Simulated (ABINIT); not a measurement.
# TaRu (Pm-3m) in ABINIT: further runs

One crystal, TaRu, is run at these levels: PBEsol; tasks: band structure.

All numbers are computed with ABINIT 10.8.3 (patched build); they aren't measurements. Logs are shortened: lines on timing, memory, paths and dates and some standing lists are left out, and cuts for length are marked. The log counts tension as positive stress, the text compression.

## (1) Starting point

Symmetry: Pm-3m, No. 221, cubic system. Conventional cell: a = 3.187 Å, b = 3.187 Å, c = 3.187 Å, α = 90.00°, β = 90.00°, γ = 90.00°. Ta (site symmetry m-3m) is surrounded by 8 Ru at 2.76 Å. Around Ru (site symmetry m-3m) lie 8 Ta at 2.76 Å.

## (2) Band structure, PBEsol

run.abi reads:

```
# Datasets: ground state, then fixed potential
ndtset 2

# Pseudopotentials
pp_dirpath "./"
pseudos "Ta.GGA_PBE-JTH.xml, Ru.GGA_PBE-JTH.xml"

# Structure
acell 3*1.0 Angstrom
rprim
     3.1870000000     0.0000000000     0.0000000000
     0.0000000000     3.1870000000     0.0000000000
     0.0000000000     0.0000000000     3.1870000000
ntypat 2
znucl 73 44
natom 2
typat 1 2
xred
     0.5000000000     0.5000000000     0.5000000000
     0.0000000000     0.0000000000     0.0000000000

# Plane-wave basis
ecut 19.0
pawecutdg 38.0
pawxcdev 0

# Exchange and correlation
ixc -116133

# Bands and occupations
occopt 3
tsmear 0.05 eV

# SCF cycle
nstep 100

# Output
iomode 3
prtwf 0
prteig 0
prtebands 0
enunit 1
prtden1 1

# Dataset 1
kptopt1 1
ngkpt1 8 8 8
nshiftk1 1
shiftk1 0.0 0.0 0.0
nband1 19
tolvrs1 1.0e-9

# Dataset 2: bands along G-X-M-G-R-X
iscf2 -2
getden2 1
nband2 25
nbdbuf2 4
tolwfr2 1.0e-11
kptopt2 -5
ndivsm2 6
prteig2 1
kptbounds2
     0.0000000000     0.0000000000     0.0000000000
     0.0000000000     0.5000000000     0.0000000000
     0.5000000000     0.5000000000     0.0000000000
     0.0000000000     0.0000000000     0.0000000000
     0.5000000000     0.5000000000     0.5000000000
     0.0000000000     0.5000000000     0.0000000000
```

Potentials or basis: JTH PAW PBE v2.0.

On the command line:

```
abinit run.abi > log 2>&1
```

run.abo:

```text
.Version 10.8.3 of ABINIT
 DATASET    1 : space group Pm -3 m (#221); Bravais cP (primitive cubic)
================================================================================
 Values of the parameters that define the memory need for DATASET  1.
     intxc =       0    ionmov =       0      iscf =      17    lmnmax =      18
     lnmax =       6     mgfft =      24  mpssoang =       3    mqgrid =    3001
     natom =       2  nloc_mem =       2    nspden =       1   nspinor =       1
    nsppol =       1      nsym =      48    n1xccc =       1    ntypat =       2
    occopt =       3   xclevel =       2
       mpw =         882          nfft =       13824          nkpt =          35
 PAW method is used; the additional fine FFT grid is defined by:
   mgfftf=        36    nfftf =     46656
================================================================================
================================================================================

 DATASET    2 : space group Pm -3 m (#221); Bravais cP (primitive cubic)
================================================================================
 Values of the parameters that define the memory need for DATASET  2.
     intxc =       0    ionmov =       0      iscf =      -2    lmnmax =      18
     lnmax =       6     mgfft =      24  mpssoang =       3    mqgrid =    3001
     natom =       2  nloc_mem =       2    nspden =       1   nspinor =       1
    nsppol =       1      nsym =      48    n1xccc =       1    ntypat =       2
    occopt =       3   xclevel =       2
       mpw =         883          nfft =       13824          nkpt =          39
 PAW method is used; the additional fine FFT grid is defined by:
   mgfftf=        36    nfftf =     46656
================================================================================
================================================================================

--------------------------------------------------------------------------------
------------- Echo of variables that govern the present computation ------------
--------------------------------------------------------------------------------
 -outvars: echo values of preprocessed input variables --------
            acell      1.8897261259E+00  1.8897261259E+00  1.8897261259E+00 Bohr
              amu      1.80947900E+02  1.01070000E+02
             ecut      1.90000000E+01 Hartree
           enunit           1
           getden1          0
           getden2          1
             iscf1         17
             iscf2         -2
              ixc     -116133
           jdtset        1    2
           kptopt1          1
           kptopt2         -5
         kptrlatt        8    0    0      0    8    0      0    0    8
          kptrlen1     4.81804573E+01
          kptrlen2     3.00000000E+01
[... 690 lines left out ...]
- [  0.0000E+00,   0.0000E+00,   0.0000E+00, Ru]
cartesian_forces: null
force_length_stats: {min: null, max: null, mean: null, }
...

 Integrated electronic density in atomic spheres:
 ------------------------------------------------
 Atom  Sphere_radius  Integrated_density
    1        2.41973         10.53798276
    2        2.21047         13.75665506

================================================================================

 ----iterations are completed or convergence reached----

 Mean square residual over all n,k,spin=   54.125E-13; max=  99.928E-13
 reduced coordinates (array xred) for    2 atoms
       0.500000000000      0.500000000000      0.500000000000
       0.000000000000      0.000000000000      0.000000000000

 cartesian coordinates (angstrom) at end:
    1      1.59350000000000     1.59350000000000     1.59350000000000
    2      0.00000000000000     0.00000000000000     0.00000000000000
 length scales=  1.889726125908  1.889726125908  1.889726125908 bohr
              =  1.000000000000  1.000000000000  1.000000000000 angstroms
 Eigenvalues (   eV  ) for nkpt=  39  k points:
 kpt#   1, nband= 25, wtk=  1.00000, kpt=  0.0000  0.0000  0.0000 (reduced coord)
 -65.74338  -61.37397  -35.74502  -35.74502  -35.74502  -27.67685  -27.67685  -27.67685
  -1.47611    1.52335    1.52335    5.01282    5.01282    5.01282    8.32094    8.32094
  11.32375   11.32375   11.32375   15.29357   15.29357   15.29357   22.53485   22.53485
  22.54002
 kpt#   2, nband= 25, wtk=  1.00000, kpt=  0.0000  0.0833  0.0000 (reduced coord)
 -65.74280  -61.37341  -35.75108  -35.74383  -35.74383  -27.69874  -27.67688  -27.67688
  -1.32261    1.59949    1.63904    4.99884    4.99884    5.06287    8.14572    8.38212
  10.81983   10.81983   11.21878   14.78757   15.95733   15.95733   22.55641   22.79529
  22.88704
 kpt#   3, nband= 25, wtk=  1.00000, kpt=  0.0000  0.1667  0.0000 (reduced coord)
 -65.74122  -61.37186  -35.76761  -35.74057  -35.74057  -27.75814  -27.67695  -27.67695
  -0.87746    1.82556    1.95744    4.96821    4.96821    5.20740    7.65999    8.53983
   9.83647    9.83647   10.92870   13.64837   17.41716   17.41716   22.59480   23.54853
  23.57773
 kpt#   4, nband= 25, wtk=  1.00000, kpt=  0.0000  0.2500  0.0000 (reduced coord)
 -65.73906  -61.36975  -35.79009  -35.73612  -35.73612  -27.83834  -27.67706  -27.67706
[... 164 lines left out ...]
 -65.73282  -61.36186  -35.83753  -35.74557  -35.74067  -27.97430  -27.71601  -27.70350
   2.14371    2.69481    3.52576    4.04777    4.85090    4.96956    6.55027    7.54894
   7.69828    9.64231   10.22482   11.85944   19.66927   20.75592   21.65278   23.29214
  25.00239
 kpt#  38, nband= 25, wtk=  1.00000, kpt=  0.0625  0.5000  0.0625 (reduced coord)
 -65.73423  -61.36457  -35.83563  -35.73214  -35.73070  -27.98967  -27.68738  -27.68371
   2.12547    2.66109    3.53045    4.45332    4.98910    5.48820    5.71478    7.38296
   7.64411    8.47693    9.78993   11.67421   21.05932   21.34477   22.41134   23.76302
  24.88680
 kpt#  39, nband= 25, wtk=  1.00000, kpt=  0.0000  0.5000  0.0000 (reduced coord)
 -65.73473  -61.36552  -35.83474  -35.72720  -35.72720  -27.99565  -27.67730  -27.67730
   2.12114    2.64633    3.53811    5.00726    5.01327    5.01327    5.98667    7.31423
   7.31423    8.11184    9.59245   11.63565   21.55929   22.09103   22.77359   23.86599
  23.86599

== END DATASET(S) ==============================================================
================================================================================

 -outvars: echo values of variables after computation  --------
            acell      1.8897261259E+00  1.8897261259E+00  1.8897261259E+00 Bohr
           etotal1    -1.5473237137E+02
            fcart1    -0.0000000000E+00 -0.0000000000E+00 -0.0000000000E+00
                      -0.0000000000E+00 -0.0000000000E+00 -0.0000000000E+00
            rprim      3.1870000000E+00  0.0000000000E+00  0.0000000000E+00
                       0.0000000000E+00  3.1870000000E+00  0.0000000000E+00
                       0.0000000000E+00  0.0000000000E+00  3.1870000000E+00
           strten1     3.5695262159E-04  3.5695262159E-04  3.5695262159E-04
                       0.0000000000E+00  0.0000000000E+00  0.0000000000E+00
           xangst      1.5935000000E+00  1.5935000000E+00  1.5935000000E+00
                       0.0000000000E+00  0.0000000000E+00  0.0000000000E+00
             xred      5.0000000000E-01  5.0000000000E-01  5.0000000000E-01
                       0.0000000000E+00  0.0000000000E+00  0.0000000000E+00
 Calculation completed.
```

Wall time 36 s (1 thread of Intel Xeon Platinum 8488C (Sapphire Rapids), shared host); peak memory 0.11 GiB.

What came out:

```yaml
Free_energy: -4210.4823 eV
Pressure: -10.5 GPa
Band_gap_on_the_k_mesh: none (metal or under the smearing width)
Valence_electrons_inside_the_program's_atomic_spheres: Ta 10.54; Ru 13.76
```

Levels at the corners of the path, in eV from the Fermi level:
| point | band 11 | band 12 | band 13 | band 14 | band 15 | band 16 | band 17 | band 18 |
| --- | --- | --- | --- | --- | --- | --- | --- | --- |
| Γ | -5.82 | -2.33 | -2.33 | -2.33 | 0.98 | 0.98 | 3.98 | 3.98 |
| X | -3.80 | -2.33 | -2.33 | -2.33 | -1.36 | -0.03 | -0.03 | 0.77 |
| M | -4.01 | -4.01 | -0.35 | 0.08 | 0.51 | 0.51 | 1.59 | 4.01 |
| Γ | -5.82 | -2.33 | -2.33 | -2.33 | 0.98 | 0.98 | 3.98 | 3.98 |
| R | -3.71 | -2.91 | -2.91 | -2.91 | -0.28 | -0.28 | 4.19 | 4.19 |
| X | -3.80 | -2.33 | -2.33 | -2.33 | -1.36 | -0.03 | -0.03 | 0.77 |

Caveat: the PAW data sets were made with another functional, which shifts forces and pressure a little; spin-orbit coupling is left out, which moves the levels of the heavy elements.

## (3) Band structure, PBEsol, spin-orbit coupling, no magnetisation

run.abi, as its differences from that of step 2:

```diff
@@ -33,2 +33,7 @@
 
+# Spin
+nspinor 2
+nspden 1
+pawspnorb 1
+
 # SCF cycle
@@ -45,3 +50,3 @@
 # Dataset 1
-kptopt1 1
+kptopt1 4
 ngkpt1 8 8 8
@@ -49,3 +54,3 @@
 shiftk1 0.0 0.0 0.0
-nband1 19
+nband1 38
 tolvrs1 1.0e-9
@@ -55,4 +60,4 @@
 getden2 1
-nband2 25
-nbdbuf2 4
+nband2 50
+nbdbuf2 8
 tolwfr2 1.0e-11
```

Potentials or basis: JTH PAW PBE v2.0.

On the command line:

```
abinit run.abi > log 2>&1
```

Wall time 2.3 min (1 thread of Intel Xeon Platinum 8488C (Sapphire Rapids), shared host); peak memory 0.15 GiB.

The run converged. Its results:

```yaml
Free_energy: -4211.5458 eV
Pressure: -10.5 GPa
Band_gap_on_the_k_mesh: none (metal or under the smearing width)
Valence_electrons_inside_the_program's_atomic_spheres: Ta 10.55; Ru 13.76
```

Levels at the corners of the path, in eV from the Fermi level:
| point | band 24 | band 25 | band 26 | band 27 | band 28 | band 29 | band 30 | band 31 | band 32 | band 33 |
| --- | --- | --- | --- | --- | --- | --- | --- | --- | --- | --- |
| Γ | -2.42 | -2.42 | -2.42 | -2.17 | -2.17 | 0.99 | 0.99 | 0.99 | 0.99 | 3.83 |
| X | -2.46 | -2.35 | -2.35 | -2.21 | -2.21 | -1.34 | -1.34 | -0.20 | -0.20 | 0.13 |
| M | -4.01 | -0.36 | -0.36 | 0.08 | 0.08 | 0.27 | 0.27 | 0.80 | 0.80 | 1.59 |
| Γ | -2.42 | -2.42 | -2.42 | -2.17 | -2.17 | 0.99 | 0.99 | 0.99 | 0.99 | 3.83 |
| R | -2.96 | -2.89 | -2.89 | -2.89 | -2.89 | -0.27 | -0.27 | -0.27 | -0.27 | 4.19 |
| X | -2.46 | -2.35 | -2.35 | -2.21 | -2.21 | -1.34 | -1.34 | -0.20 | -0.20 | 0.13 |

Caveat: the PAW data sets were made with another functional, which shifts forces and pressure a little.
